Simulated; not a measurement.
Crystal: TaSeS.

```
Ta Se S
1.0
     3.43333    0.00000    0.00000
    -1.71666    2.97335    0.00000
     0.00000    0.00000    6.39995
Ta Se S
1 1 1
Direct
  0.00000 0.00000 0.01060
  0.66667 0.33333 0.74391
  0.33333 0.66667 0.24549
```

The cell comes from a database or a generator and needn't be the stable form of this composition.

```yaml
Program: an electronic-structure code
Task: relaxation of cell and atoms
Functional: LDA
Potentials_or_basis: built-in PAW
Cutoff: "420 eV (not typed: the program's choice for these potentials)"
k_mesh: 9 × 9 × 4
Occupations: fermi-dirac, width 0.05 eV
Spin: no spin polarisation
Hubbard_terms: Ta d U = 6 eV
```

At the start: volume 21.78 Å³/atom.

**Question.** How do energy, volume and symmetry change on relaxing?

**Answer.** It ends after 7 steps and the volume is 19.95 Å³/atom (-8.4 %); space group P3m1 (No. 156, to 0.05 Å).

The path:
```csv
step,energy change (eV),largest force (eV/Å),volume (Å³)
1,0.0000,0.5359,65.33
2,-0.0156,0.9204,60.93
3,-0.0536,0.0585,60.12
4,-0.0554,0.0163,59.71
5,-0.0555,0.0033,59.93
6,-0.0555,0.0011,59.86
7,-0.0547,0.0010,59.86
```

Final structure:
```
CELL_PARAMETERS angstrom
3.40533 0.00000 0.00000
-1.70267 2.94911 0.00000
0.00000 0.00000 5.96051
ATOMIC_POSITIONS crystal
Ta 0.00000 0.00000 0.01068
Se 0.66667 0.33333 0.72994
S 0.33333 0.66667 0.25938
```

Caveat: the plane-wave basis is chosen anew once the cell has moved, so the energies of steps on either side of that aren't comparable; U without spin polarisation on a metal has little footing; the PAW data sets come from PBE, with cores solved anew for the run's functional, which leaves a small shift of forces and pressure.

The LDA+U cell relaxation behind this (3 atoms in its input) took 33 s of wall time on 2 threads of Arm Neoverse V2, with a peak memory of 0.44 GiB. Launch command: `dft run input.yaml --threads 2 --pin off --max-ram 5632MiB --backend cpu --events-out ev --progress --plain --runs-dir out`. The host was shared, and the program was a development build.
